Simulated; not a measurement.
**SrNiSi: strain energy, fitted**

SrNiSi, P-6m2, a = 3.999 Å, c = 4.722 Å. The structure is a Materials Project entry; whether it is the stable form wasn't checked. The program: PBE, PAW, 420 eV, Γ-centred 12×12×10 mesh on 3 atoms, Gaussian smearing 0.10 eV; no spin polarisation. Series: uniaxial strain along c, with a, b and atoms relaxed; x is the strain in per cent. y is the free energy over the unstrained cell, V0 = 21.800 Å³/atom.

```tsv
x (%)	y (meV/atom)
-3.0	4.28
-2.0	1.90
-1.0	0.48
0.0	0.00
1.0	0.46
2.0	?
3.0	4.21
```

Task: Fit y = c2 x² + c3 x³ to the other rows, turn c2 into a modulus, and predict the missing energy.

Result: Least squares on the rows shown. y = 0.4717 x² − 0.001322 x³. In eV per unit strain² c2 is 4.717; this is Young's modulus along the axis (E = ½ Y V0 ε²): 2 × 4.717 × 160.2 / (21.800) = 69 GPa. At x = 2.0 the fit asked for gives 1.88 meV/atom. The run gave 1.86 meV/atom, so the fit is 0.02 meV/atom too high, a small miss on the scale of the series.

Spin polarisation was left out, and a magnetic state may lie lower.

Wall times with 3 atoms in the input, where recorded: PBE single point, 31 s; PBE cell relaxation (6 runs), 71 to 77 s each. They ran on one thread (processor not recorded). This isn't a like-for-like benchmark. The program was a development build.
